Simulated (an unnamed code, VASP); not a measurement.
GaSb in VASP and in the unnamed code

```
CELL_PARAMETERS angstrom
0.00000 3.05900 3.05900
3.05900 0.00000 3.05900
3.05900 3.05900 0.00000
ATOMIC_POSITIONS crystal
Sb 0.75000 0.75000 0.75000
Ga 0.00000 0.00000 0.00000
```

Alike in both runs: task relaxation of cell and atoms; functional PBEsol; k mesh 8 × 8 × 8; occupations fermi-dirac, width 0.05 eV; no spin polarisation.

```csv
,VASP,unnamed code
version,VASP 6.6.1,unnamed code
potentials or method,"VASP PAW PBE potentials, release 64 (Sb, Ga_d)",unnamed-code PAW
plane-wave cutoff (eV),600,420
valence electrons in the cell,18,28
```

```tsv
	VASP	unnamed code	unnamed code less VASP
relaxed volume (Å³/atom)	28.56	28.51	-0.050
relaxed cell length with the largest relative difference (Å)	4.323	4.320	-0.0025
```

The two sets of potentials don't hold the same shells in valence.

Caveats: the PAW data sets were made with another functional, which shifts forces and pressure a little (VASP); the plane-wave basis is chosen anew once the cell has moved, so the energies of steps on either side of that aren't comparable (unnamed code); the PAW data sets come from PBE, with cores solved anew for the run's functional, which leaves a small shift of forces and pressure (unnamed code). The runs have no spin-orbit coupling, so splittings on Sb are missing.

Time and hardware:

- unnamed code: 7.5 s of wall time on 2 threads of an Intel Xeon at 2.7 GHz, started by `dft run input.yaml --threads 2 --pin off --max-ram 5632MiB --backend cpu --events-out ev --progress --plain --runs-dir out`.

Each time is that of a single run on a host shared with other jobs, which can slow it. The unnamed code's time covers its whole relaxation, of 3 steps. The unnamed code was a development build.
